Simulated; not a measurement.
**CsKICl: a sublattice moved along a line**

Theory: DFT LDA, scalar-relativistic, plane waves, PAW. Cutoff 420 eV, Γ-centred 6×6×4 k-points, Gaussian smearing of 0.05 eV. Spin–orbit coupling is left out, which matters for the heavy elements here. No spin polarisation. Energies are free energies at this smearing, counted from the undisturbed cell; pressure is positive in compression.

Zero of the scan (as given, not relaxed at this level; it stands at -1.7 GPa, and it needn't be the usual structure):

```
K Cs I Cl
1.0
     4.99111    0.00000    0.00000
     0.00000    4.99111    0.00000
     0.00000    0.00000    7.50942
K Cs I Cl
1 1 1 1
Direct
  0.00000 0.00000 0.00000
  0.50000 0.50000 0.50000
  0.50000 0.50000 0.00000
  0.00000 0.00000 0.50000
```

Every Cl atom is moved by x along the Cartesian unit vector (0.000, 1.000, 0.000); the cell and all other atoms stay fixed.

```tsv
x (Å)	ΔE (meV/cell)	force along x on the moved atoms (eV/Å)	gap on the mesh (eV)
-0.1000	3.2	0.06	3.72
-0.0500	0.8	0.03	3.72
0.0000	0.0	0.00	3.72
0.0750	1.8	-0.05	3.72
```

Timing: 3 of the runs behind this (LDA single point; inputs of 4 atoms) took 8.6 to 22 s of wall time each, on one thread (processor not recorded). The program was a development build.
